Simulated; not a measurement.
# Competing collinear orders in RbGdO2 (R-3m)

```yaml
crystal:
  lattice:
    - [3.54800, 0.00000, 0.00000]
    - [0.00000, 6.14532, 0.00000]
    - [1.77400, 1.02422, 6.52667]
  atoms:
    - { symbol: Rb, position: [0.00000, 0.00000, 0.00000] }
    - { symbol: Rb, position: [0.50000, 0.50000, 0.00000] }
    - { symbol: Gd, position: [0.25000, 0.75000, 0.50000] }
    - { symbol: Gd, position: [0.75000, 0.25000, 0.50000] }
    - { symbol: O, position: [0.67000, 0.89000, 0.66000] }
    - { symbol: O, position: [0.17000, 0.39000, 0.66000] }
    - { symbol: O, position: [0.83000, 0.61000, 0.34000] }
    - { symbol: O, position: [0.33000, 0.11000, 0.34000] }
```

The source of the geometry is a structure as deposited in COD, repeated to hold the magnetic orders; atoms and cell stay fixed.

Functional, mesh and filling: PBEsol, 8×5×8 k mesh, Fermi–Dirac smearing of 0.08 eV. PAW means the program on its default frozen-core files. Site moments are integrated in spheres about the atoms. Start moments (μB): Gd3 7, Gd4 7.

Energies count from the run that starts all moments parallel. Patterns list the atoms that start with 0.5 μB or more.

```json
{"start": "Gd3↑, Gd4↑", "ΔF PAW (meV/atom)": "0.0", "largest moment, PAW (μB)": "6.77", "M, PAW (μB/cell)": "?", "order at the end, PAW": "kept", "P, PAW (GPa)": "1.2"}
{"start": "Gd3↑, Gd4↓", "ΔF PAW (meV/atom)": "-2.2", "largest moment, PAW (μB)": "6.77", "M, PAW (μB/cell)": "0.00", "order at the end, PAW": "kept", "P, PAW (GPa)": "1.1"}
{"start": "no spin polarisation", "ΔF PAW (meV/atom)": "?", "largest moment, PAW (μB)": "0.00", "M, PAW (μB/cell)": "0.00", "order at the end, PAW": "–", "P, PAW (GPa)": "-2.0"}
```

Q: What belongs in the row "no spin polarisation", column "ΔF PAW (meV/atom)"?

A: +1886.6.

Q: Fill in "M, PAW (μB/cell)" for the row "Gd3↑, Gd4↑".

A: 14.00.

Q: Map the PAW energies of the orders that kept their pattern on E = −Σ J s_i s_j over ordered pairs, with couplings only between Gd atoms 3.55 Å apart. What J follows?

A: Per Gd atom, ΔE = Σ J·(n_parallel state − n_order), where n is the mean of Σ s_i s_j over a shell: Gd3↑, Gd4↓ has ΔE = -8.7 meV and Δn = 8.0. This gives J(3.55 Å) = -1.08 meV, which fits exactly since there are as many orders as couplings. All other shells are lumped into these numbers, so they are effective couplings.

The lowest of these ends as follows. Site moments (μB): Rb1 0.00, Rb2 0.00, Gd3 6.77, Gd4 -6.77, O5 0.00, O6 0.00, O7 0.00, O8 0.00. Cell moment 0.00 μB. Orders of other supercells weren't tried and can lie lower.

The PAW files were made with PBE; the program remakes their cores once for the run's functional and then keeps them frozen. Without U a semilocal functional puts the f levels too near the Fermi level, which can change moments and the order of magnetic states; site and cell moments are spin moments. Spin–orbit coupling is left out although heavy atoms are present. With open f shells a run can end in a state that isn't the lowest. These are results for the start and cell typed. The real compound can order otherwise, in a larger cell, or not at all, since semilocal functionals at zero temperature often overstate magnetism.

Time and hardware: 3 timed runs behind this (inputs of 8 atoms) needed 19 to 56 s of wall time each, on 3 threads of Intel Xeon Platinum 8375C (Ice Lake). Launch command: `dft run input.yaml --threads 3 --pin off --max-ram 9216MiB --backend cpu --events-out ev --progress --plain --runs-dir out`. The hosts were shared with other jobs. The program was a development build.
